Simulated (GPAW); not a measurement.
Write an ASE script for GPAW 26.7.0 that does the following.

```yaml
Task: single point
Functional: PBEsol
Potentials_or_basis: PAW data sets generated in the run's folder for this functional
Cutoff: 600 eV
Basis: pw
k_mesh: 7 × 7 × 7
Occupations: fermi-dirac, width 0.05 eV
Spin: no spin polarisation
Maxiter: 120
Convergence: default
```

SrC2:

```xyz
3
Lattice="-2.0572 2.0572 3.3830 2.0572 -2.0572 3.3830 2.0572 2.0572 -3.3830" Properties=species:S:1:pos:R:3 pbc="T T T"
Sr    0.0000    0.0000    0.0000
C     0.0000    0.0000    3.9784
C     0.0000    0.0000    2.7876
```

One way to write it, as run:

run.py

```python
from ase import Atoms
from ase.dft.bandgap import bandgap
from ase.io import write
from ase.units import GPa
from gpaw import GPAW, PW, setup_paths

setup_paths.insert(0, '.')

atoms = Atoms(['Sr', 'C', 'C'],
              cell=[[-2.05715, 2.05715, 3.383],
                    [2.05715, -2.05715, 3.383],
                    [2.05715, 2.05715, -3.383]],
              scaled_positions=[[0.0, 0.0, 0.0],
                                [0.588, 0.588, 0.0],
                                [0.412, 0.412, 0.0]],
              pbc=True)

calc = GPAW(mode=PW(600),
            xc='PBEsol',
            kpts={'size': (7, 7, 7), 'gamma': True},
            occupations={'name': 'fermi-dirac', 'width': 0.05},
            nbands=19,
            maxiter=120,
            txt='gpaw.txt')
atoms.calc = calc
energy = atoms.get_potential_energy()
forces = atoms.get_forces()
stress = atoms.get_stress()
calc.write('gs.gpw')
write('result.traj', atoms)
print(f'Energy: {energy:.6f} eV')
print('Forces (eV/A):')
print(forces.round(4))
print('Stress (GPa):', (stress / GPa).round(3))
print('Fermi level:', round(calc.get_fermi_level(), 4), 'eV')
print(f'Gap: {bandgap(calc)[0]:.4f} eV, direct: {bandgap(calc, direct=True)[0]:.4f} eV')
```

Potentials or basis: PAW data sets generated in the run's folder for this functional, pw.

Launch:

```sh
$ gpaw-setup -f PBEsol C Sr
$ OMP_NUM_THREADS=1 python run.py
```

Results of the run:

```json
{
 "Pressure": "5.3 GPa",
 "Largest force": "6.723 eV/Å",
 "Band gap on the k mesh": "1.88 eV, indirect (least direct gap 2.67 eV)"
}
```

Caveat: the cutoff is short for stress and forces, so pressures can be off by a GPa or more; an odd mesh through Γ misses points on the zone boundary, where band edges often lie.

Wall time 37 s on 1 thread of AMD EPYC 7R43 64-Core Processor (Zen 3) (shared host), peak memory 0.18 GiB.
